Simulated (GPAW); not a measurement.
Crystal: TePd.

```xyz
4
Lattice="4.1521 0.0000 0.0000 -2.0760 3.5958 0.0000 0.0000 0.0000 5.6719" Properties=species:S:1:pos:R:3 pbc="T T T"
Te    2.0761    1.1986    4.2539
Te    0.0000    2.3972    1.4180
Pd    0.0000    0.0000    2.8359
Pd    0.0000    0.0000    0.0000
```

| Item | Value |
| --- | --- |
| Program | GPAW 26.7.0 |
| Task | relaxation of cell and atoms |
| Functional | PBE |
| Dispersion | D3M(BJ) |
| Potentials or basis | GPAW PAW data sets (gpaw-data 1.2.1) |
| Cutoff | 600 eV |
| Basis | pw |
| k mesh | 5 × 5 × 3 |
| Occupations | fermi-dirac, width 0.05 eV |
| Spin | no spin polarisation |

At the start: pressure -9.2 GPa; volume 21.17 Å³/atom.

Where does the relaxation end?

Over 9 steps the energy falls by 49.9 meV/atom and the volume is 19.58 Å³/atom (-7.5 %); space group P6_3/mmc (No. 194, to 0.05 Å).

The path:
```tsv
step	energy change (eV)	largest force (eV/Å)	pressure (GPa)	volume (Å³)
1	0.0000	0.0000	-9.22	84.68
2	-0.0591	0.0000	-7.93	83.59
3	-0.1961	0.0000	1.31	77.64
4	-0.1989	0.0000	-0.11	78.40
5	-0.1990	0.0000	0.00	78.33
6	-0.1991	0.0000	0.14	78.26
7	-0.1994	0.0000	0.23	78.21
8	-0.1996	0.0000	0.17	78.24
9	-0.1996	0.0000	0.05	78.30
```

Final structure:
```
Te Pd
1.0
     4.05777    0.00000    0.00000
    -2.02889    3.51414    0.00000
     0.00000    0.00000    5.49127
Te Pd
2 2
Direct
  0.66667 0.33333 0.75000
  0.33333 0.66667 0.25000
  0.00000 0.00000 0.50000
  0.00000 0.00000 0.00000
```

Caveat: the k mesh is coarse (spacing up to 0.37 Å⁻¹), so the values aren't converged; the real-space grid changes only in steps as the cell moves; pairwise dispersion overbinds metals, which lowers pressure and volume.

Time and hardware: the GPAW run behind this (4 atoms in its input) needed 5.6 min of wall time on one thread of Arm Neoverse N1. The host was shared with other jobs, which can slow a run.
